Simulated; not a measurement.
# Relaxation of ZrGa₃

Level of theory: DFT PBEsol, scalar-relativistic, plane waves, PAW. (420 eV cutoff, 10×10×4 k-mesh, Gaussian smearing of 0.10 eV, no spin polarisation)

What was changed: biaxial strain in the a-b plane, c and atoms relaxed: -1.0 %.

Command:

```bash
dft run input.yaml --threads 1 --pin off --max-ram 2560MiB --backend cpu --events-out ev --progress --plain --runs-dir out
```

Input:

```yaml
crystal:
  lattice:
    - [3.8231721206, 0.0, 0.0]
    - [0.0, 3.8231721206, 0.0]
    - [0.0, 0.0, 9.0919727542]
  atoms:
    - { symbol: Zr, position: [0.0, 0.0, 0.0] }
    - { symbol: Zr, position: [0.5, 0.5, 0.5] }
    - { symbol: Ga, position: [0.5, 0.5, 0.0] }
    - { symbol: Ga, position: [0.0, 0.5, 0.25] }
    - { symbol: Ga, position: [0.5, 0.0, 0.25] }
    - { symbol: Ga, position: [0.0, 0.0, 0.5] }
    - { symbol: Ga, position: [0.5, 0.0, 0.75] }
    - { symbol: Ga, position: [0.0, 0.5, 0.75] }
basis:
  ecutwfc: 420
kpoints:
  mp_grid: { grid: [10, 10, 4] }
hamiltonian:
  xc: pbesol
scf:
  occupations: { method: gaussian, width: 0.1 }
output:
  forces: true
  stress: true
  eigenvalues: true
relax:
  adjacent_minimum: "off"
  f_tol: 0.008
  max_steps: 40
  cell: { stress_tol: 0.015, fix: [a, b, gamma] }
```

F is the free energy. Steps run on the plane waves of an earlier cell, but the last one, and at times one on the way, on a freshly chosen basis, so a repeated geometry can differ a little in energy. The held parts of the cell keep their stress, so P needn't end at zero.

Steps:

```json
{"step": "1", "F − F(1) (eV)": "0.0000", "largest force component (eV/Å)": "0.000", "V (Å³/atom)": "16.612", "P (GPa)": "1.79"}
{"step": "2", "F − F(1) (eV)": "0.0000", "largest force component (eV/Å)": "0.000", "V (Å³/atom)": "16.588", "P (GPa)": "1.94"}
{"step": "3", "F − F(1) (eV)": "-0.0001", "largest force component (eV/Å)": "0.000", "V (Å³/atom)": "16.602", "P (GPa)": "1.86"}
{"step": "4", "F − F(1) (eV)": "0.0000", "largest force component (eV/Å)": "0.000", "V (Å³/atom)": "16.602", "P (GPa)": "1.86"}
```

Relaxed structure:

```xyz
8
Lattice="3.8232 0.0000 0.0000 0.0000 3.8232 0.0000 0.0000 0.0000 9.0864" Properties=species:S:1:pos:R:3 pbc="T T T"
Zr    0.0000    0.0000    0.0000
Zr    1.9116    1.9116    4.5432
Ga    1.9116    1.9116    0.0000
Ga    0.0000    1.9116    2.2716
Ga    1.9116    0.0000    2.2716
Ga    0.0000    0.0000    4.5432
Ga    1.9116    0.0000    6.8148
Ga    0.0000    1.9116    6.8148
```

Symmetry: I4/mmm, No. 139, tetragonal system. The conventional cell has a = 3.823 Å, b = 3.823 Å, c = 9.086 Å, α = 90.00°, β = 90.00°, γ = 90.00°. Zr (site symmetry 4/mmm) has 12 Ga at 2.70 to 2.97 Å as nearest neighbours. Around Ga (site symmetry 4/mmm) lie 4 Zr at 2.70 Å and 8 Ga at 2.97 Å. Ga (site symmetry -4m2) has 8 Ga at 2.70 to 2.97 Å and 4 Zr at 2.97 Å as nearest neighbours.

The run converged. It took 120 s on 1 thread of Arm Neoverse V2 (shared host), peak memory 0.65 GiB.